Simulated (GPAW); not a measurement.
Runs of GPAW 26.7.0 on FeGe. It takes space group P6/mmm (No. 191, hexagonal). The conventional cell has a = 4.998 Å, b = 4.998 Å, c = 4.116 Å, α = 90.00°, β = 90.00°, γ = 120.00°. Around Ge (site symmetry -6m2) lie 6 Fe at 2.51 Å and 3 Ge at 2.89 Å. Ge (site symmetry 6/mmm) has 6 Fe at 2.50 Å as nearest neighbours. Around Fe (site symmetry mmm) lie 6 Ge at 2.50 to 2.51 Å and 4 Fe at 2.50 Å. The cell is a database's computed one.

```csv
task,level,potentials or basis,U,cell,k mesh,band path,band points,optimizer,fmax,max steps,mesh quality,gap on the mesh (eV),pressure (GPa),moment (μB)
band structure,PBEsol,"PAW data sets generated in the run's folder for this functional, pw",-,as given,4 × 4 × 4,"GMKGALHA,LM,KH",80,-,-,-,coarse,-,-8.6,4.51
band structure,r2SCAN,"GPAW PAW data sets (gpaw-data 1.2.1), pw",-,as given,4 × 4 × 4,"GMKGALHA,LM,KH",80,-,-,-,coarse,-,0.0,6.66
single point,PBEsol,"PAW data sets generated in the run's folder for this functional, pw",-,as given,6 × 6 × 7,-,-,-,-,-,not flagged,none,-9.2,4.26
band structure,LDA,"the program's PAW data sets (release 1.2.1) made for this functional, pw",-,as given,4 × 4 × 4,"GMKGALHA,LM,KH",80,-,-,-,coarse,-,-14.5,(a)
relaxation of cell and atoms,r2SCAN+D4,"GPAW PAW data sets (gpaw-data 1.2.1), pw",-,relaxed,4 × 4 × 4,-,-,BFGS,0.02 eV/Å,60,coarse,none,0.1,(b)
```

Alike in all rows: spin collinear, ferromagnetic start; cutoff (eV) 600; smearing fermi-dirac 0.05 eV.

Estimate the missing entries.

(a) 3.89; (b) 6.55.

Caveats: some runs use coarse meshes; the PAW data sets were made with another functional, which shifts forces and pressure a little (some runs); each step starts from the last one's moments, so a moment once lost doesn't come back (some runs); the real-space grid changes only in steps as the cell moves (some runs); pairwise dispersion overbinds metals, which lowers pressure and volume (some runs).

A k mesh can miss the band edges, and the runs leave out spin-orbit coupling on Ge.

A gap of «none» marks a metal or a gap under the smearing width.

Not every run made on this cell is shown here.

Wall times with 6 atoms in the input: PBEsol single point, 5.5 min; r2SCAN+D4 cell relaxation, 8.8 min; r2SCAN band structure, 11 min; PBEsol band structure, 13 min; LDA band structure, 13 min. They ran on one thread of various Arm Neoverse and Intel Xeon processors. Each time covers all that its run computed. The hosts were shared with other jobs.
